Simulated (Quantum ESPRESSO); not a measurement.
# MoPt (P-6m2) in Quantum ESPRESSO: notebook

One crystal, MoPt, is run at these levels: PBEsol; tasks: relaxation of cell and atoms.

All numbers are computed with Quantum ESPRESSO 7.5; they aren't measurements. Logs are shortened: lines on timing, memory, paths and dates and some standing lists are left out, and cuts for length are marked.

**1. The crystal as given**

The structure is hexagonal, space group P-6m2 (No. 187). The conventional cell has a = 2.821 Å, b = 2.821 Å, c = 4.527 Å, α = 90.00°, β = 90.00°, γ = 120.00°. Around Pt (site symmetry -6m2) lie 6 Mo at 2.79 Å and 6 Pt at 2.82 Å. Around Mo (site symmetry -6m2) lie 6 Pt at 2.79 Å and 6 Mo at 2.82 Å.

The cell comes from a database or a generator and needn't be the stable form of this composition.

**2. Relaxation of cell and atoms, PBEsol, target pressure 20 GPa, at which the enthalpy is minimised**

Input file pw.in:

```
&CONTROL
  calculation = 'vc-relax'
  prefix = 'pwscf'
  outdir = './tmp'
  pseudo_dir = './pseudo'
  tprnfor = .true.
  tstress = .true.
  disk_io = 'low'
  nstep = 40
  forc_conv_thr = 0.0004
  etot_conv_thr = 1d-05
/
&SYSTEM
  ibrav = 0
  A = 2.82147473
  nat = 2
  ntyp = 2
  ecutwfc = 52
  ecutrho = 414
  nbnd = 22
  occupations = 'smearing'
  smearing = 'fd'
  degauss = 0.00367493
/
&ELECTRONS
  conv_thr = 4d-10
  electron_maxstep = 120
  mixing_beta = 0.5
/
&IONS
  ion_dynamics = 'bfgs'
/
&CELL
  cell_dynamics = 'bfgs'
  press = 200
  press_conv_thr = 0.3
/
ATOMIC_SPECIES
Pt   195.0840 pt_pbesol_v1.4.uspp.F.UPF
Mo    95.9500 mo_pbesol_v1.uspp.F.UPF
CELL_PARAMETERS alat
   0.9999999991    0.0000000000    0.0000000000
  -0.4999999995    0.8660254030    0.0000000000
   0.0000000000    0.0000000000    1.6045112692
ATOMIC_POSITIONS alat
Pt    -0.0000000001    0.5773502687    0.8022556346
Mo     0.4999999996    0.2886751343    0.0000000000
K_POINTS automatic
11 11 6 0 0 0
```

Potentials or basis: GBRV 1.5 PBEsol.

Run with:

```console
> OMP_NUM_THREADS=1 mpirun -n 2 pw.x -nk 2 -in pw.in > pw.out
```

pw.out:

```text
This program is part of the open-source Quantum ESPRESSO suite
     for quantum simulation of materials; please cite
[... 13 lines left out ...]
     --------------------
     sticks:   dense  smooth     PW     G-vecs:    dense   smooth      PW
     Sum         817     421    121                29959    10719    1809

     Using Slab Decomposition

     bravais-lattice index     =            0
     lattice parameter (alat)  =       5.3318  a.u.
     unit-cell volume          =     210.6195 (a.u.)^3
     number of atoms/cell      =            2
     number of atomic types    =            2
     number of electrons       =        30.00
     number of Kohn-Sham states=           22
     kinetic-energy cutoff     =      52.0000  Ry
     charge density cutoff     =     414.0000  Ry
     scf convergence threshold =      4.0E-10
     mixing beta               =       0.5000
     number of iterations used =            8  plain     mixing
     energy convergence thresh.=      1.0E-05
     force convergence thresh. =      4.0E-04
     press convergence thresh. =      3.0E-01
     Exchange-correlation= SLA  PW   PSX  PSC
                           (   1   4  10   8   0   0   0)
     nstep                     =           40

     celldm(1)=   5.331815  celldm(2)=   0.000000  celldm(3)=   0.000000
     celldm(4)=   0.000000  celldm(5)=   0.000000  celldm(6)=   0.000000

     crystal axes: (cart. coord. in units of alat)
               a(1) = (   1.000000   0.000000   0.000000 )
               a(2) = (  -0.500000   0.866025   0.000000 )
               a(3) = (   0.000000   0.000000   1.604511 )

     reciprocal axes: (cart. coord. in units 2 pi/alat)
               b(1) = (  1.000000  0.577350 -0.000000 )
               b(2) = (  0.000000  1.154701  0.000000 )
               b(3) = (  0.000000 -0.000000  0.623243 )

     PseudoPot. # 1 for Pt read from file:
     pt_pbesol_v1.4.uspp.F.UPF
     Pseudo is Ultrasoft + core correction, Zval = 16.0
     Generated by new atomic code, or converted to UPF format
     Using radial grid of  985 points,  6 beta functions with:
                l(1) =   0
                l(2) =   0
                l(3) =   1
                l(4) =   1
                l(5) =   2
                l(6) =   2
     Q(r) pseudized with  8 coefficients,  rinner =    1.300   1.300   1.300
                                                       1.300   1.300

     PseudoPot. # 2 for Mo read from file:
     mo_pbesol_v1.uspp.F.UPF
     Pseudo is Ultrasoft + core correction, Zval = 14.0
     Generated by new atomic code, or converted to UPF format
     Using radial grid of  889 points,  6 beta functions with:
                l(1) =   0
                l(2) =   0
                l(3) =   1
                l(4) =   1
                l(5) =   2
                l(6) =   2
     Q(r) pseudized with  6 coefficients,  rinner =    1.000   1.000   1.000
                                                       1.000   1.000

     atomic species   valence    mass     pseudopotential
     Pt               16.00   195.08400     Pt( 1.00)
     Mo               14.00    95.95000     Mo( 1.00)

     12 Sym. Ops. (no inversion) found

   Cartesian axes

     site n.     atom                  positions (alat units)
         1        Pt     tau(   1) = (  -0.0000000   0.5773503   0.8022556  )
         2        Mo     tau(   2) = (   0.5000000   0.2886751   0.0000000  )

     number of k points=    64  Fermi-Dirac smearing, width (Ry)=  0.0037
                       cart. coord. in units 2pi/alat
        k(    1) = (   0.0000000   0.0000000   0.0000000), wk =   0.0027548
        k(    2) = (   0.0000000   0.0000000   0.1038738), wk =   0.0055096
        k(    3) = (   0.0000000   0.0000000   0.2077476), wk =   0.0055096
        k(    4) = (   0.0000000   0.0000000  -0.3116214), wk =   0.0027548
        k(    5) = (   0.0000000   0.1049728   0.0000000), wk =   0.0165289
        k(    6) = (   0.0000000   0.1049728   0.1038738), wk =   0.0330579
[... 56 lines left out ...]
        k(   63) = (   0.2727273   0.5773503   0.2077476), wk =   0.0330579
        k(   64) = (   0.2727273   0.5773503  -0.3116214), wk =   0.0165289

     Dense  grid:    29959 G-vectors     FFT dimensions: (  36,  36,  60)

     Smooth grid:    10719 G-vectors     FFT dimensions: (  25,  25,  40)

     Initial potential from superposition of free atoms

     starting charge      29.4990, renormalised to      30.0000

     negative rho (up, down):  1.824E-01 0.000E+00
     Starting wfcs are   25 randomized atomic wfcs

     Self-consistent Calculation

     iteration #  1     ecut=    52.00 Ry     beta= 0.50
     Davidson diagonalization with overlap
     ethr =  1.00E-02,  avg # of iterations =  4.0

     negative rho (up, down):  1.656E-01 0.000E+00

     total energy              =    -347.63494811 Ry
     estimated scf accuracy    <       4.06772203 Ry

     iteration #  2     ecut=    52.00 Ry     beta= 0.50
     Davidson diagonalization with overlap
     ethr =  1.00E-02,  avg # of iterations =  2.3

     negative rho (up, down):  1.692E-01 0.000E+00

     total energy              =    -348.81282587 Ry
     estimated scf accuracy    <      13.22050738 Ry

     iteration #  3     ecut=    52.00 Ry     beta= 0.50
     Davidson diagonalization with overlap
     ethr =  1.00E-02,  avg # of iterations =  2.0

     negative rho (up, down):  1.710E-01 0.000E+00

     total energy              =    -349.78364540 Ry
     estimated scf accuracy    <       0.78941010 Ry

     iteration #  4     ecut=    52.00 Ry     beta= 0.50
     Davidson diagonalization with overlap
     ethr =  2.63E-03,  avg # of iterations =  1.8
[... 39 lines left out ...]
     total energy              =    -349.91923290 Ry
     estimated scf accuracy    <       0.00001575 Ry

     iteration #  9     ecut=    52.00 Ry     beta= 0.50
     Davidson diagonalization with overlap
     ethr =  5.25E-08,  avg # of iterations =  1.0

     negative rho (up, down):  1.703E-01 0.000E+00

     total energy              =    -349.91923433 Ry
     estimated scf accuracy    <       0.00000012 Ry

     iteration # 10     ecut=    52.00 Ry     beta= 0.50
     Davidson diagonalization with overlap
     ethr =  3.87E-10,  avg # of iterations =  4.0

     negative rho (up, down):  1.703E-01 0.000E+00

     total energy              =    -349.91923439 Ry
     estimated scf accuracy    <       0.00000007 Ry

[... 45 further cycles ...]
     iteration #  4     ecut=    52.00 Ry     beta= 0.50
     Davidson diagonalization with overlap
     ethr =  2.09E-03,  avg # of iterations =  2.0

     negative rho (up, down):  1.709E-01 0.000E+00

     total energy              =    -349.90200248 Ry
     estimated scf accuracy    <       0.08560187 Ry

     iteration #  5     ecut=    52.00 Ry     beta= 0.50
     Davidson diagonalization with overlap
     ethr =  2.85E-04,  avg # of iterations =  2.0

     negative rho (up, down):  1.713E-01 0.000E+00

     total energy              =    -349.91398936 Ry
     estimated scf accuracy    <       0.00462454 Ry

     iteration #  6     ecut=    52.00 Ry     beta= 0.50
     Davidson diagonalization with overlap
     ethr =  1.54E-05,  avg # of iterations =  4.8

     negative rho (up, down):  1.712E-01 0.000E+00

     total energy              =    -349.91497212 Ry
     estimated scf accuracy    <       0.00303870 Ry

     iteration #  7     ecut=    52.00 Ry     beta= 0.50
     Davidson diagonalization with overlap
     ethr =  1.01E-05,  avg # of iterations =  1.0
[... 37 lines left out ...]
     negative rho (up, down):  1.713E-01 0.000E+00

     total energy              =    -349.91526069 Ry
     estimated scf accuracy    <          1.0E-09 Ry

     iteration # 12     ecut=    52.00 Ry     beta= 0.50
     Davidson diagonalization with overlap
     ethr =  3.38E-12,  avg # of iterations =  2.0

     negative rho (up, down):  1.713E-01 0.000E+00

     total energy              =    -349.91526069 Ry
     estimated scf accuracy    <          5.3E-11 Ry

     iteration # 13     ecut=    52.00 Ry     beta= 0.50
     Davidson diagonalization with overlap
     ethr =  1.76E-13,  avg # of iterations =  2.7

     negative rho (up, down):  1.713E-01 0.000E+00

     End of self-consistent calculation

          k = 0.0000 0.0000 0.0000 (  1177 PWs)   bands (ev):

   -36.6381 -29.3437 -28.9168 -28.9168 -10.8739  -9.9251  -9.9251  14.2425
    17.3360  20.0979  20.0979  21.5490  21.8225  21.8225  23.5784  23.5784
    24.6279  26.8310  26.8310  33.7880  37.8418  39.8599

          k =-0.0000-0.0000 0.1069 (  1189 PWs)   bands (ev):

   -36.6396 -29.3394 -28.9168 -28.9168 -10.8888  -9.9254  -9.9254  14.4985
    17.4820  20.0514  20.0514  21.3283  21.7396  21.7396  23.7642  23.7776
    23.7776  26.8496  26.8496  34.9985  37.3778  40.0792

          k =-0.0000-0.0000 0.2137 (  1201 PWs)   bands (ev):

   -36.6425 -29.3308 -28.9168 -28.9168 -10.9186  -9.9259  -9.9259  15.0822
    17.9390  19.9760  19.9760  20.5856  21.5620  21.5620  22.3965  24.2315
    24.2315  26.8149  26.8149  36.7805  37.7896  39.0969

          k = 0.0000 0.0000-0.3206 (  1196 PWs)   bands (ev):

   -36.6440 -29.3265 -28.9167 -28.9167 -10.9334  -9.9261  -9.9261  15.4191
    18.4880  19.7359  19.9459  19.9459  21.4705  21.4705  21.9138  24.4966
    24.4966  26.7483  26.7483  37.3486  37.4094  40.9870

          k = 0.0000 0.1089 0.0000 (  1191 PWs)   bands (ev):

   -36.6197 -29.3386 -28.9530 -28.9257 -10.8584 -10.0470  -9.9522  14.5706
    17.5637  19.8527  20.3404  21.3687  21.6914  21.7843  23.3705  23.8771
    23.9709  26.8772  27.9893  33.7524  38.5082  40.2857

          k = 0.0000 0.1089 0.1069 (  1190 PWs)   bands (ev):

   -36.6210 -29.3346 -28.9530 -28.9257 -10.8719 -10.0468  -9.9525  14.8188
    17.7073  19.8304  20.2885  21.1915  21.4822  21.6686  23.4779  23.7388
    24.0279  26.8636  27.5187  35.0257  38.0103  40.5609

          k = 0.0000 0.1089 0.2137 (  1194 PWs)   bands (ev):

   -36.6236 -29.3266 -28.9532 -28.9256 -10.8989 -10.0465  -9.9531  15.3916
    18.1475  19.7783  20.2097  20.5183  20.9330  21.5755  22.8661  24.1666
    24.4244  26.7509  26.9542  37.1692  38.0048  39.5900

          k = 0.0000 0.1089-0.3206 (  1196 PWs)   bands (ev):
[... 319 lines left out ...]
   -36.3730 -29.2713 -29.2696 -29.1845 -11.0670 -10.7869 -10.6503  17.8679
    18.5495  19.3073  19.7529  19.7987  22.1154  23.4121  25.2654  25.9528
    26.0469  29.0527  30.8233  32.2559  37.8273  38.7353

          k = 0.2829 0.5990 0.1069 (  1207 PWs)   bands (ev):

   -36.3726 -29.2719 -29.2702 -29.1849 -11.0647 -10.7862 -10.6465  17.9773
    18.6487  19.1561  19.3781  20.0374  22.1826  23.4636  25.0526  25.4016
    26.2167  29.5757  31.0793  32.6827  36.9624  37.4099

          k = 0.2829 0.5990 0.2137 (  1214 PWs)   bands (ev):

   -36.3719 -29.2729 -29.2716 -29.1857 -11.0602 -10.7846 -10.6389  18.1505
    18.7797  19.0337  19.0692  20.1439  22.2743  23.4835  24.1045  24.9994
    26.7029  30.8774  31.0618  34.0260  35.0752  36.5436

          k = 0.2829 0.5990-0.3206 (  1212 PWs)   bands (ev):

   -36.3715 -29.2732 -29.2725 -29.1860 -11.0580 -10.7837 -10.6351  18.3135
    18.4356  19.0349  19.3691  20.0891  22.3449  23.0821  24.0254  24.7990
    26.9750  30.7304  32.7730  33.2117  34.9553  36.2327

     the Fermi energy is    24.4416 ev

!    total energy              =    -349.91526069 Ry
     estimated scf accuracy    <          7.8E-13 Ry
     smearing contrib. (-TS)   =      -0.00071246 Ry
     internal energy E=F+TS    =    -349.91454823 Ry

     The total energy is F=E-TS. E is the sum of the following terms:
     one-electron contribution =     -28.25683675 Ry
     hartree contribution      =      39.66582918 Ry
     xc contribution           =     -76.10777381 Ry
     ewald contribution        =    -285.21576684 Ry

     convergence has been achieved in  13 iterations

     negative rho (up, down):  1.713E-01 0.000E+00

     Forces acting on atoms (cartesian axes, Ry/au):

     atom    1 type  1   force =     0.00000000    0.00000000    0.00000000
     atom    2 type  2   force =     0.00000000    0.00000000    0.00000000

     Total force =     0.000000     Total SCF correction =     0.000000

     Computing stress (Cartesian axis) and pressure

     negative rho (up, down):  1.713E-01 0.000E+00
          total   stress  (Ry/bohr**3)                   (kbar)     P=      199.81
   0.00135803  -0.00000000  -0.00000000          199.77       -0.00       -0.00
  -0.00000000   0.00135803   0.00000000           -0.00      199.77        0.00
  -0.00000000   0.00000000   0.00135877           -0.00        0.00      199.88

=------------------------------------------------------------------------------=
   JOB DONE.
=------------------------------------------------------------------------------=
```

Wall time 59 s (2 MPI ranks of Intel Xeon 6975P-C (Granite Rapids), shared host); peak memory 0.26 GiB.

What came out:

* Free energy: -4760.8397 eV
* Relaxed volume: 14.09 Å³/atom
* Relaxed cell: a = 2.720 Å, b = 2.720 Å, c = 4.400 Å, α = 90.00°, β = 90.00°, γ = 120.00°
* Space group after relaxing (to 0.05 Å): P-6m2 (No. 187)
* Energy change on relaxing (the enthalpy is what falls): +25.6 meV/atom
* Ionic steps: 6
* Pressure after relaxing: 20.0 GPa
* Band gap on the k mesh: none (metal or under the smearing width)

Step by step:
```
step  energy change (eV)  largest force (eV/Å)  pressure (GPa)  volume (Å³)
   1              0.0000                0.0000          -11.49        31.21
   2              0.4120                0.0000           48.26        26.46
   3              0.0158                0.0000           15.78        28.51
   4              0.0471                0.0000           19.55        28.22
   5              0.0514                0.0000           20.02        28.19
   6              0.0513                0.0000           20.00        28.19
```

Final structure:
```
CELL_PARAMETERS angstrom
2.71965 0.00000 0.00000
-1.35983 2.35529 0.00000
0.00000 0.00000 4.40032
ATOMIC_POSITIONS crystal
Pt 0.33333 0.66667 0.50000
Mo 0.66667 0.33333 0.00000
```

The run has no spin-orbit coupling, so splittings on Pt are missing.

(Part 1 of 2 ends here.)
